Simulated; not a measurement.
# Sb2Te4Pb: gaps at several levels of theory, part 2 of 4

Aim: the gap, band edges and levels at named points of Sb2Te4Pb.

DFT PBEsol, scalar-relativistic, plane waves, PAW. Earlier steps stand in the parts before. Steps at another level of theory say so in their titles or inputs.

## (3) Full relaxation

input.yaml: that of step 2 with these lines changed.

```diff
@@ -16,3 +16,3 @@
 kpoints:
-  mp_grid: { grid: [6, 6, 6] }
+  mp_grid: { grid: [9, 9, 9] }
 hamiltonian:
@@ -20,3 +20,3 @@
 scf:
-  occupations: { method: gaussian, width: 0.1 }
+  occupations: { method: gaussian, width: 0.02 }
 output:
@@ -25 +25,10 @@
   eigenvalues: true
+  write_density: true
+  write_potential: true
+  elf: true
+  volumetric_format: npy
+relax:
+  adjacent_minimum: "off"
+  f_tol: 0.005
+  max_steps: 80
+  cell: { stress_tol: 0.05 }
```

Run with:

```bash
$ dft run input.yaml --threads 4 --pin off --max-ram 10240MiB --backend cpu --events-out ev --progress --plain --runs-dir out
```

What it wrote:

```text
Warning: RAYON_NUM_THREADS=4 ignored (pool sized by the plan → 4); use --threads N
basis.fft_grid_basis auto: the FFT boxes are laid along the combinations [[1, -1, 0], [0, 1, 0], [0, -1, 1]] of the cell's own vectors, 4.386, 14.617 and 4.386 Å long. The dense box has 30×100×30 points. Along the cell's own vectors, as sized, it would have 100×100×100, 11.11 times as many. Of the 12 symmetry operations that the crystal satisfies within crystal.symmetry.tolerance (time reversal apart; of a slab, those that keep its plane) the dense box along the cell's own vectors carries 12, and the one as laid loses 8 of those. basis.fft_grid_basis: typed keeps the cell's own vectors: state it where this run's energies or levels are differenced outside the engine with another run's, or held beside a run that keeps those vectors. Those combinations have planes normal to reciprocal vector 3, as the cell's own vectors have. Each planar average written beside output.write_density, output.write_potential has a row for each plane of the box: 30. The volumetric files lie along those combinations, not along the cell's own vectors: a cube or XSF file states them, and fields.json those of NumPy files.
Engine: dft, x86_64-unknown-linux-gnu
Pseudopotentials: kind: paw
Pseudopotential: Sb, paw, valence charge 15, recommended cutoff 420 eV (normal), Sb.paw
Pseudopotential: Te, paw, valence charge 16, recommended cutoff 420 eV (normal), Te.paw
Pseudopotential: Pb, paw, valence charge 14, recommended cutoff 420 eV (normal), Pb.paw
Functional definition: PBEsol
  exchange = pbesol_x
  correlation = pbesol_c
Crystal: 7 atoms, lattice volume = 239.863 Å³
Basis set: ecut = 420 eV, 4747 PW (Γ), FFT grids on a1−a2, a2, −a2+a3, exchange–correlation on 60×200×60 points (8 copies of the dense FFT grid, shifted against one another)
Bands: 65, of which v1, the nominal top of the filled ones, is band 54 counted from 1 (53 counted from 0)
Symmetry: 12 space group operations
Space group: R-3m (ITA 166), of the structure as read, at distance tolerance 6.2e-5 Å
k-points: 85 of 729
Non-local potential: Sb, projectors of the file, l = 0: 2, l = 1: 2, l = 2: 2, l = 3: 2
Non-local potential: Te, projectors of the file, l = 0: 2, l = 1: 2, l = 2: 2, l = 3: 2
Non-local potential: Pb, projectors of the file, l = 0: 2, l = 1: 2, l = 2: 2, l = 3: 2
PAW form: soft (Blöchl's): semilocal exchange-correlation on the pseudo side does not see the compensation charge
PAW frozen core: Sb, regenerated for the run's functional, and the local potential with it (the file was generated under x = pbe(κ = 0.804, μ = 0.2195149727645171), c = pbe(β = 0.06672455060314922))
PAW frozen core: Te, regenerated for the run's functional, and the local potential with it (the file was generated under x = pbe(κ = 0.804, μ = 0.2195149727645171), c = pbe(β = 0.06672455060314922))
PAW frozen core: Pb, regenerated for the run's functional, and the local potential with it (the file was generated under x = pbe(κ = 0.804, μ = 0.2195149727645171), c = pbe(β = 0.06672455060314922))
PAW one-centre angular grid: Sb, 590 points (default); XC on 64 Gauss nodes
PAW one-centre angular grid: Te, 590 points (default); XC on 64 Gauss nodes
PAW one-centre angular grid: Pb, 590 points (default); XC on 64 Gauss nodes
Initial density: superposition of atomic densities (neutral atoms: chi_scale 0, normalization atom), corrected by the library's trained network
Initial wavefunctions: pseudopotential atomic-orbital guess
Functional: x = pbesol(κ = 0.804, μ = 0.12345679012345678), c = pbesol(β = 0.046)
SCF iter   1: F=—  HF=-52178.373180 eV  |F-HF|=—  |Δ(HF+E_count)|=         —  Δρ=2.13e-3  dr2=1.54e-2  ethr=1.77e-3  ⟨swp⟩=7.2  Hψ=21774  notcnv=0  defer=5
preconditioner: auto → Resta (q_TF=auto, 2.389 Å⁻¹)  ε∞=3.5  [insulator: Δε(μ)=0.420 eV  Ē_g=10.507 eV  σ=0.020 eV  W_gap=1.00  n_scr=58 (ndim 8)  ℏωp=16.6 eV  f_vac=0.031  D(μ)=0.00/eV (n_scr^D=0)  ε∞_Penn≈3.5]
SCF iter   2: F=—  HF=-52178.363844 eV  |F-HF|=—  |Δ(HF+E_count)|=   9.34e-3  Δρ=1.13e-3  dr2=2.92e-3  ethr=1.43e-5  ⟨swp⟩=2.4  Hψ=9051  notcnv=0  defer=392
SCF iter   3: F=—  HF=-52178.363855 eV  |F-HF|=—  |Δ(HF+E_count)|=   1.08e-5  Δρ=3.93e-4  dr2=6.19e-3  ethr=2.70e-6  ⟨swp⟩=2.0  Hψ=8523  notcnv=0  defer=392
SCF iter   4: F=—  HF=-52178.363516 eV  |F-HF|=—  |Δ(HF+E_count)|=   3.38e-4  Δρ=2.24e-4  dr2=5.54e-4  ethr=2.70e-6  ⟨swp⟩=2.0  Hψ=5845  notcnv=0  defer=392
SCF iter   5: F=—  HF=-52178.363511 eV  |F-HF|=—  |Δ(HF+E_count)|=   5.73e-6  Δρ=1.14e-4  dr2=3.64e-5  ethr=5.13e-7  ⟨swp⟩=1.4  Hψ=5224  notcnv=0  defer=392
SCF iter   6: F=—  HF=-52178.363443 eV  |F-HF|=—  |Δ(HF+E_count)|=   6.78e-5  Δρ=2.38e-5  dr2=2.66e-6  ethr=3.37e-8  ⟨swp⟩=2.0  Hψ=6479  notcnv=0  defer=392
SCF iter   7: F=—  HF=-52178.363444 eV  |F-HF|=—  |Δ(HF+E_count)|=   1.10e-6  Δρ=8.51e-6  dr2=3.50e-7  ethr=2.47e-9  ⟨swp⟩=2.0  Hψ=6656  notcnv=0  defer=392
SCF iter   8: F=-52178.363444 eV  HF=-52178.363444 eV  |F-HF|=1.89e-8  |Δ(HF+E_count)|=   1.54e-7  Δρ=2.33e-6  dr2=1.75e-8  ethr=9.26e-11  ⟨swp⟩=15.8  Hψ=43109  notcnv=0
SCF 1 converged in 8 iterations: F = -52178.363444 eV  dr2 = 1.75e-8
relax step   1: F+E_penalty+E_count = -52178.36344416 eV  Δ(F+E_penalty+E_count) = +0.000e0 eV  max|allowed force component| = 4.711e-2 eV/Å  Δτ_max = 0.0000 Å  P = -1.579 GPa  Ω = 239.863 Å³  (8 SCF iters, dr2 threshold 1.00e-7 eV, accepted)
Crystal: 7 atoms, lattice volume = 221.473 Å³
Basis set: ecut = 420 eV, 4301 PW (Γ), FFT grids on a1−a2, a2, −a2+a3, exchange–correlation on 60×200×60 points (8 copies of the dense FFT grid, shifted against one another)
Initial density: handed on by an earlier stage of this run
Initial wavefunctions: those handed on with the density
iter 1 solved again at ethr=2.13e-4 eV; its pass at ethr=3.10e-3 eV (dr2=2.31e-1 eV) is discarded
SCF iter   1: F=—  HF=-52178.452745 eV  |F-HF|=—  |Δ(HF+E_count)|=         —  Δρ=4.45e-3  dr2=2.33e-1  ethr=2.13e-4  ⟨swp⟩=2.4  Hψ=26688  notcnv=0
preconditioner: auto → Resta (q_TF=auto, 2.421 Å⁻¹)  ε∞=3.6  [insulator: Δε(μ)=0.223 eV  Ē_g=10.689 eV  σ=0.020 eV  W_gap=1.00  n_scr=58 (ndim 8)  ℏωp=17.3 eV  f_vac=0.007  D(μ)=0.00/eV (n_scr^D=0)  ε∞_Penn≈3.6]
SCF iter   2: F=—  HF=-52178.435260 eV  |F-HF|=—  |Δ(HF+E_count)|=   1.75e-2  Δρ=2.22e-3  dr2=7.34e-3  ethr=2.13e-4  ⟨swp⟩=3.2  Hψ=6949  notcnv=0
SCF iter   3: F=—  HF=-52178.434857 eV  |F-HF|=—  |Δ(HF+E_count)|=   4.03e-4  Δρ=1.18e-3  dr2=2.26e-3  ethr=6.80e-6  ⟨swp⟩=2.0  Hψ=6971  notcnv=0
SCF iter   4: F=—  HF=-52178.434904 eV  |F-HF|=—  |Δ(HF+E_count)|=   4.65e-5  Δρ=1.32e-4  dr2=8.59e-5  ethr=2.10e-6  ⟨swp⟩=2.0  Hψ=6638  notcnv=0
SCF iter   5: F=—  HF=-52178.434837 eV  |F-HF|=—  |Δ(HF+E_count)|=   6.66e-5  Δρ=4.94e-5  dr2=8.50e-6  ethr=7.95e-8  ⟨swp⟩=2.8  Hψ=9514  notcnv=0
SCF iter   6: F=-52178.434839 eV  HF=-52178.434839 eV  |F-HF|=5.52e-8  |Δ(HF+E_count)|=   1.48e-6  Δρ=1.11e-5  dr2=4.90e-7  ethr=6.48e-10  ⟨swp⟩=10.8  Hψ=45436  notcnv=0
SCF 2 converged in 6 iterations: F = -52178.434839 eV  dr2 = 4.90e-7
relax step   2: F+E_penalty+E_count = -52178.43483856 eV  Δ(F+E_penalty+E_count) = -7.139e-2 eV  max|allowed force component| = 4.448e-2 eV/Å  Δτ_max = 0.1976 Å  P = +0.813 GPa  Ω = 221.473 Å³  energy of the carried Pulay correction = +3.203e-3 eV  (6 SCF iters, dr2 threshold 7.00e-7 eV, accepted)
Crystal: 7 atoms, lattice volume = 224.837 Å³
Basis set: ecut = 420 eV, 4397 PW (Γ), FFT grids on a1−a2, a2, −a2+a3, exchange–correlation on 60×200×60 points (8 copies of the dense FFT grid, shifted against one another)
iter 1 solved again at ethr=4.78e-6 eV; its pass at ethr=3.10e-3 eV (dr2=5.16e-3 eV) is discarded
SCF iter   1: F=—  HF=-52178.453702 eV  |F-HF|=—  |Δ(HF+E_count)|=         —  Δρ=5.13e-4  dr2=5.20e-3  ethr=4.78e-6  ⟨swp⟩=3.1  Hψ=27775  notcnv=0
preconditioner: auto → Resta (q_TF=auto, 2.414 Å⁻¹)  ε∞=3.6  [insulator: Δε(μ)=0.200 eV  Ē_g=10.673 eV  σ=0.020 eV  W_gap=1.00  n_scr=58 (ndim 8)  ℏωp=17.2 eV  f_vac=0.011  D(μ)=0.00/eV (n_scr^D=0)  ε∞_Penn≈3.6]
SCF iter   2: F=—  HF=-52178.453690 eV  |F-HF|=—  |Δ(HF+E_count)|=   1.28e-5  Δρ=4.54e-4  dr2=6.71e-3  ethr=4.78e-6  ⟨swp⟩=2.9  Hψ=7001  notcnv=0
SCF iter   3: F=—  HF=-52178.453255 eV  |F-HF|=—  |Δ(HF+E_count)|=   4.34e-4  Δρ=2.35e-4  dr2=2.59e-4  ethr=4.78e-6  ⟨swp⟩=1.1  Hψ=5544  notcnv=0
SCF iter   4: F=—  HF=-52178.453156 eV  |F-HF|=—  |Δ(HF+E_count)|=   9.96e-5  Δρ=9.94e-5  dr2=3.66e-5  ethr=2.39e-7  ⟨swp⟩=1.3  Hψ=5602  notcnv=0
SCF iter   5: F=—  HF=-52178.453156 eV  |F-HF|=—  |Δ(HF+E_count)|=   3.22e-7  Δρ=2.39e-5  dr2=1.39e-6  ethr=3.39e-8  ⟨swp⟩=2.0  Hψ=7138  notcnv=0
SCF iter   6: F=-52178.453157 eV  HF=-52178.453157 eV  |F-HF|=3.42e-8  |Δ(HF+E_count)|=   5.19e-7  Δρ=4.60e-6  dr2=6.76e-8  ethr=6.48e-10  ⟨swp⟩=12.4  Hψ=42323  notcnv=0
SCF 3 converged in 6 iterations: F = -52178.453157 eV  dr2 = 6.76e-8
relax step   3: F+E_penalty+E_count = -52178.45315663 eV  Δ(F+E_penalty+E_count) = -1.832e-2 eV  max|allowed force component| = 6.108e-2 eV/Å  Δτ_max = 0.0098 Å  P = +0.142 GPa  Ω = 224.837 Å³  energy of the carried Pulay correction = +2.585e-3 eV  (6 SCF iters, dr2 threshold 7.00e-7 eV, accepted)
[... 11 lines left out ...]
relax step   4: F+E_penalty+E_count = -52178.45292049 eV  Δ(F+E_penalty+E_count) = +2.361e-4 eV  max|allowed force component| = 1.120e-1 eV/Å  Δτ_max = 0.0400 Å  P = -0.230 GPa  Ω = 225.139 Å³  energy of the carried Pulay correction = +2.530e-3 eV  (6 SCF iters, dr2 threshold 2.33e-7 eV, rejected (line search))
[... 14 lines left out ...]
relax step   5: F+E_penalty+E_count = -52178.45649563 eV  Δ(F+E_penalty+E_count) = -3.339e-3 eV  max|allowed force component| = 2.371e-2 eV/Å  Δτ_max = 0.0195 Å  P = +0.018 GPa  Ω = 224.841 Å³  energy of the carried Pulay correction = +2.584e-3 eV  (9 SCF iters, accepted)
[... 11 lines left out ...]
relax step   6: F+E_penalty+E_count = -52178.45827258 eV  Δ(F+E_penalty+E_count) = -1.777e-3 eV  max|allowed force component| = 1.594e-2 eV/Å  Δτ_max = 0.0468 Å  P = +0.054 GPa  Ω = 223.650 Å³  energy of the carried Pulay correction = +2.801e-3 eV  (6 SCF iters, dr2 threshold 3.51e-8 eV, accepted)
[... 11 lines left out ...]
relax step   7: F+E_penalty+E_count = -52178.45855063 eV  Δ(F+E_penalty+E_count) = -2.780e-4 eV  max|allowed force component| = 1.210e-3 eV/Å  Δτ_max = 0.0125 Å  P = +0.002 GPa  Ω = 224.131 Å³  energy of the carried Pulay correction = +2.713e-3 eV  (6 SCF iters, dr2 threshold 1.59e-8 eV, accepted)
Basis set: ecut = 420 eV, 4425 PW (Γ), FFT grids on a1−a2, a2, −a2+a3, exchange–correlation on 60×192×60 points (8 copies of the dense FFT grid, shifted against one another)
Initial wavefunctions: pseudopotential atomic-orbital guess (no wavefunctions were taken with the density)
iter 1 solved again at ethr=2.62e-7 eV; its pass at ethr=3.10e-3 eV (dr2=2.83e-4 eV) is discarded
SCF iter   1: F=—  HF=-52178.455995 eV  |F-HF|=—  |Δ(HF+E_count)|=         —  Δρ=6.89e-5  dr2=1.55e-6  ethr=2.62e-7  ⟨swp⟩=3.7  Hψ=37459  notcnv=0
preconditioner: auto → Resta (q_TF=auto, 2.416 Å⁻¹)  ε∞=3.6  [insulator: Δε(μ)=0.162 eV  Ē_g=10.662 eV  σ=0.020 eV  W_gap=1.00  n_scr=58 (ndim 8)  ℏωp=17.2 eV  f_vac=0.010  D(μ)=0.00/eV (n_scr^D=0)  ε∞_Penn≈3.6]
SCF iter   2: F=—  HF=-52178.455993 eV  |F-HF|=—  |Δ(HF+E_count)|=   2.51e-6  Δρ=3.49e-5  dr2=3.94e-7  ethr=1.43e-9  ⟨swp⟩=2.0  Hψ=10082  notcnv=0
SCF iter   3: F=—  HF=-52178.455993 eV  |F-HF|=—  |Δ(HF+E_count)|=   4.94e-7  Δρ=5.49e-6  dr2=1.50e-8  ethr=3.65e-10  ⟨swp⟩=2.6  Hψ=9967  notcnv=0
SCF iter   4: F=—  HF=-52178.455993 eV  |F-HF|=—  |Δ(HF+E_count)|=   1.33e-8  Δρ=3.73e-7  dr2=1.03e-9  ethr=1.39e-11  ⟨swp⟩=2.0  Hψ=7140  notcnv=0
SCF iter   5: F=—  HF=-52178.455993 eV  |F-HF|=—  |Δ(HF+E_count)|=  8.73e-11  Δρ=1.58e-7  dr2=2.13e-10  ethr=1.00e-12  ⟨swp⟩=1.9  Hψ=6308  notcnv=0
SCF iter   6: F=-52178.455993 eV  HF=-52178.455993 eV  |F-HF|=0.00e0  |Δ(HF+E_count)|=  7.28e-12  Δρ=7.69e-8  dr2=2.03e-11  ethr=1.00e-12  ⟨swp⟩=6.6  Hψ=24993  notcnv=0
SCF 8 converged in 6 iterations: F = -52178.455993 eV  dr2 = 2.03e-11
relax step   8: F+E_penalty+E_count = -52178.45599302 eV  Δ(F+E_penalty+E_count) = +2.558e-3 eV  max|allowed force component| = 1.213e-3 eV/Å  Δτ_max = 0.0000 Å  P = -0.001 GPa  Ω = 224.131 Å³  stress off target by 3.66e-3 GPa  SCF on the basis re-selected at this cell (its energy is not comparable with the rows above)  (6 SCF iters)
basis re-selected at this cell: Δ(F+E_penalty+E_count) = +2.558e-3 eV, ΔP = -0.003 GPa vs the last step (what re-selecting the basis moved, of the pressure what is left beyond the Pulay correction that the steps carried, after the strain that the cell walked since its last selection, with what the two solves' SCF thresholds leave and, on support functions, any second-order correction that the steps lacked; it is no measure of the basis error at this ecutwfc). The dense FFT grid was sized anew with the basis: this SCF ran on 30×96×30 points, the steps before it on 30×100×30, so part of this shift can come from that change (see relax.cell in the input reference). This SCF's stress stands 3.66e-3 GPa from its target on what of the cell is left free (relax.cell.stress_tol is 5.00e-2 GPa) and its largest allowed force component is 1.21e-3 eV/Å (relax.f_tol is 5.00e-3 eV/Å): within both
SCF converged after 6 iterations
Free energy (F): -52178.455993 eV
Harris-Foulkes:  -52178.455993 eV  (|F-HF|=0.00e0)
Internal energy: -52178.455993 eV  (E = F + TS)
E sigma→0 (E₀):  -52178.455993 eV
Fermi energy:    9.503603 eV
--- Per-component energies (eV) ---
  E_band       = -1427.315987
  E_kinetic    = 1425.332617
  E_local      = -9286.988519  (includes V_loc(G=0)·N_el)
  E_nonlocal   = -153.256758
  E_hartree    = 5083.965524
  E_xc         = -988.400403
  E_vxc        = -743.565721  (∫ρ·V_xc dr)
  E_paw        = -37589.453012  (= ΣΔE_a)
  E_vpaw       = -2836.768146  (= ΣTr[D̂ρ^β])
  E_aug_tail   = -0.000631  (compensation charges beyond the density's cutoff)
  E_ewald      = -10671.879902
  E_core_change = 2.225091  (= ΣΔE_core)
  E_smearing   = -0.000000  (= −TS)
  E_closure    = 0.000000  (closes the sum)
  Σ components = -52178.455993   (vs F -52178.455993, Δ=0.00e0)
--- Forces (eV/Å), atoms counted from 1 ---
  atom   1  Sb    -0.00000000    -0.00000000    -0.00121259
  atom   2  Sb     0.00000000     0.00000000     0.00121259
  atom   3  Te     0.00000000     0.00000000     0.00065251
  atom   4  Te    -0.00000000    -0.00000000     0.00116439
  atom   5  Te     0.00000000     0.00000000    -0.00116439
  atom   6  Te    -0.00000000    -0.00000000    -0.00065251
  atom   7  Pb     0.00000000     0.00000000    -0.00000000
  max |Σ_I F_I| component: 4.34e-19 eV/Å
--- Stress (GPa, compression-positive) ---
        0.000362       0.000000       0.000000
        0.000000       0.000362       0.000000
        0.000000       0.000000      -0.003661
  P = ⅓ Tr σ = -0.0010 GPa (-0.010 kbar)
--- Band table (eV; the first three rows and the last of 85) ---
  k-point 0: bands = ["-27.5453", "-27.5453", "-27.5430", "-27.5430", "-27.5349", "-27.5349", "-27.5303", "-27.5303", "-27.5303", "-27.5281", "-27.3005", "-27.3003", "-27.2964", "-27.2964", "-27.2962", "-27.2962", "-27.2720", "-27.2720", "-27.2720", "-27.2720", "-20.1113", "-20.1113", "-20.1113", "-20.1113", "-20.1088", "-20.1088", "-20.1074", "-20.1074", "-20.1074", "-20.1074", "-7.6420", "-7.6420", "-7.6090", "-7.6036", "-7.6036", "-3.7450", "-3.3275", "-2.7601", "-1.8172", "0.2801", "1.9261", "2.5882", "6.9711", "7.2108", "7.2108", "7.2280", "7.3553", "7.3553", "8.0412", "8.0412", "8.0429", "8.0429", "8.4505", "9.0907", "10.0417", "10.2393", "10.2393", "10.3172", "10.3244", "10.3244", "12.1163", "12.2397", "12.2397", "14.0135", "14.3794"]
  k-point 1: bands = ["-27.5452", "-27.5452", "-27.5430", "-27.5428", "-27.5351", "-27.5350", "-27.5306", "-27.5302", "-27.5301", "-27.5279", "-27.3004", "-27.3002", "-27.2964", "-27.2964", "-27.2963", "-27.2962", "-27.2720", "-27.2720", "-27.2719", "-27.2718", "-20.1115", "-20.1115", "-20.1109", "-20.1109", "-20.1086", "-20.1086", "-20.1076", "-20.1076", "-20.1074", "-20.1074", "-7.6458", "-7.6387", "-7.6073", "-7.6056", "-7.6033", "-3.6367", "-3.2251", "-2.6668", "-1.7612", "0.3333", "1.7771", "2.4247", "6.1889", "6.4934", "6.7953", "6.8796", "7.1177", "7.3548", "7.6521", "7.8384", "8.3173", "8.3458", "8.4466", "9.1956", "9.8102", "10.0658", "10.5442", "10.7387", "10.8819", "10.9449", "12.2462", "12.2736", "12.4609", "13.6784", "14.0703"]
  k-point 2: bands = ["-27.5449", "-27.5449", "-27.5429", "-27.5422", "-27.5355", "-27.5352", "-27.5313", "-27.5300", "-27.5296", "-27.5276", "-27.3002", "-27.3001", "-27.2965", "-27.2964", "-27.2964", "-27.2963", "-27.2720", "-27.2719", "-27.2714", "-27.2714", "-20.1122", "-20.1122", "-20.1100", "-20.1100", "-20.1083", "-20.1083", "-20.1077", "-20.1077", "-20.1073", "-20.1073", "-7.6568", "-7.6315", "-7.6126", "-7.6014", "-7.5994", "-3.3193", "-2.9268", "-2.4074", "-1.6197", "0.4234", "1.3341", "1.9530", "5.0757", "5.7652", "6.2472", "6.3993", "6.5263", "6.5847", "7.1636", "7.7711", "7.8544", "8.1355", "8.6718", "8.7662", "10.3593", "10.4146", "10.5279", "11.1078", "11.2801", "12.1424", "12.5532", "12.5955", "12.9355", "13.1156", "14.1042"]
  k-point 84: bands = ["-27.5452", "-27.5452", "-27.5430", "-27.5428", "-27.5351", "-27.5350", "-27.5306", "-27.5302", "-27.5301", "-27.5279", "-27.3004", "-27.3002", "-27.2964", "-27.2964", "-27.2963", "-27.2962", "-27.2720", "-27.2720", "-27.2719", "-27.2718", "-20.1115", "-20.1115", "-20.1109", "-20.1109", "-20.1086", "-20.1085", "-20.1076", "-20.1076", "-20.1074", "-20.1074", "-7.6458", "-7.6387", "-7.6073", "-7.6056", "-7.6033", "-3.5471", "-3.4223", "-2.2906", "-2.1079", "0.7472", "1.1951", "2.6911", "6.1633", "6.6285", "6.7960", "6.8760", "7.1147", "7.1524", "7.5300", "7.9316", "8.1905", "8.4115", "8.7754", "8.9740", "10.1118", "10.3242", "10.3857", "10.4426", "10.5328", "11.1473", "12.2727", "12.3543", "12.4765", "13.9871", "14.1598"]
--- Relaxed structure (7 steps of the walk, 6 accepted, 1 SCFs on fresh bases) ---
  F+E_penalty+E_count = -52178.45599302 eV   max|allowed force component| = 1.213e-3 eV/Å   (the final SCF, on the basis selected at the relaxed cell)
  cell:  # Å, volume = 224.1314 Å³
    - [2.173235522407314, 1.2547181138743204, 13.699302695402672]
    - [-2.173235522407314, 1.2547181138743204, 13.699302695402672]
    - [2.1679892499584368e-33, -2.509436227748641, 13.699302695402672]
  atoms:
    - { symbol: Sb, position: [0.42825303649206675, 0.42825303649206675, 0.42825303649206675] }
    - { symbol: Sb, position: [0.5717469635079333, 0.5717469635079333, 0.5717469635079333] }
    - { symbol: Te, position: [0.2851263143719828, 0.2851263143719828, 0.2851263143719828] }
    - { symbol: Te, position: [0.8649206390272592, 0.8649206390272592, 0.8649206390272591] }
    - { symbol: Te, position: [0.13507936097274068, 0.13507936097274068, 0.13507936097274068] }
    - { symbol: Te, position: [0.7148736856280172, 0.7148736856280172, 0.7148736856280172] }
    - { symbol: Pb, position: [4.87739784687041e-20, 4.877397846870405e-20, 4.8773978468704366e-20] }
```

It took 2.1 min on 4 threads of AMD EPYC 7R13 (Zen 3), shared host; peak memory 1.4 GiB.

Step by step:

| step | energy from step 1 (eV/cell) | largest force component (eV/Å) | pressure (GPa) | volume (Å³) |
| --- | --- | --- | --- | --- |
| 1 | 0.0000 | 0.0471 | -1.58 | 239.86 |
| 2 | -0.0714 | 0.0445 | 0.81 | 221.47 |
| 3 | -0.0897 | 0.0611 | 0.14 | 224.84 |
| 4 | -0.0895 | 0.1120 | -0.23 | 225.14 |
| 5 | -0.0931 | 0.0237 | 0.02 | 224.84 |
| 6 | -0.0948 | 0.0159 | 0.05 | 223.65 |
| 7 | -0.0951 | 0.0012 | 0.00 | 224.13 |
| 8 | -0.0925 | 0.0012 | 0.00 | 224.13 |

Step 1 is the start. Step 8 repeats the geometry before it on a plane-wave basis chosen anew for that cell, so its energy need not be comparable with the rows above. Step 4 was tried and not accepted.

Lengths and angles in the start's conventional setting:

|  | before | after | change |
| --- | --- | --- | --- |
| a (Å) | 4.386 | 4.346 | -0.9 % |
| b (Å) | 4.386 | 4.346 | -0.9 % |
| c (Å) | 43.188 | 41.098 | -4.8 % |
| volume (Å³/atom) | 34.27 | 32.02 | -6.6 % |
| shortest distance (Å) | 3.015 | 3.004 | -0.4 % |
| space group (0.01 Å) | R-3m | R-3m | same |

Forces and stress were held to the start's 12 operations: a distortion of lower symmetry was not tested.

The maps below are laid out on this run's own conventional cell (a, b, c = 4.346, 4.346, 41.098 Å).

Density in a lattice plane of the grid's cell (edges 4.35 and 41.10 Å, at 0.000 of the third edge), which holds Sb and Te and Pb.

Ten even steps from ' ' (0.01 e/Å³) to '@' (10.30 e/Å³):
```
            
            
--          
            
            
--          
            
            
            
            
            
            
            
--          
            
            
--          
            
            
@@::      ::
```
Columns run along the first of these edges and rows up along the second, over one cell in 6 and 20 even steps from the bottom left corner. Atoms in the plane (fractional): Sb at (0.00, 0.43), Sb at (0.00, 0.57), Te at (0.00, 0.29), Te at (0.00, 0.86), Te at (0.00, 0.14), Te at (0.00, 0.71), Pb at (0.00, 0.00).

ELF in the same plane.

Values, 12 rows by 6 columns:
```
0.07 0.08 0.28 0.41 0.28 0.08
0.69 0.51 0.13 0.21 0.13 0.51
0.56 0.37 0.28 0.40 0.28 0.37
0.15 0.11 0.24 0.32 0.24 0.11
0.07 0.36 0.29 0.13 0.29 0.36
0.01 0.03 0.12 0.18 0.12 0.03
0.07 0.36 0.29 0.13 0.29 0.36
0.15 0.11 0.24 0.32 0.24 0.11
0.56 0.37 0.28 0.40 0.28 0.37
0.69 0.51 0.13 0.21 0.13 0.51
0.07 0.08 0.28 0.41 0.28 0.08
0.00 0.34 0.24 0.07 0.24 0.34
```
Columns run along the first of these edges and rows up along the second, over one cell in 6 and 12 even steps from the bottom left corner. Atoms in the plane (fractional): Sb at (0.00, 0.43), Sb at (0.00, 0.57), Te at (0.00, 0.29), Te at (0.00, 0.86), Te at (0.00, 0.14), Te at (0.00, 0.71), Pb at (0.00, 0.00).

Both are smooth fields of the valence electrons: close to the nuclei they are not physical.

Outside the cores ELF peaks at 0.71 beside Te, off the lines to its neighbours, 1.3 Å from Te; 0.66 on the Te–Sb line, 1.3 Å from Te; 0.64 on the Te–Pb line, 1.3 Å from Te.

(Continued in part 3 of 4.)
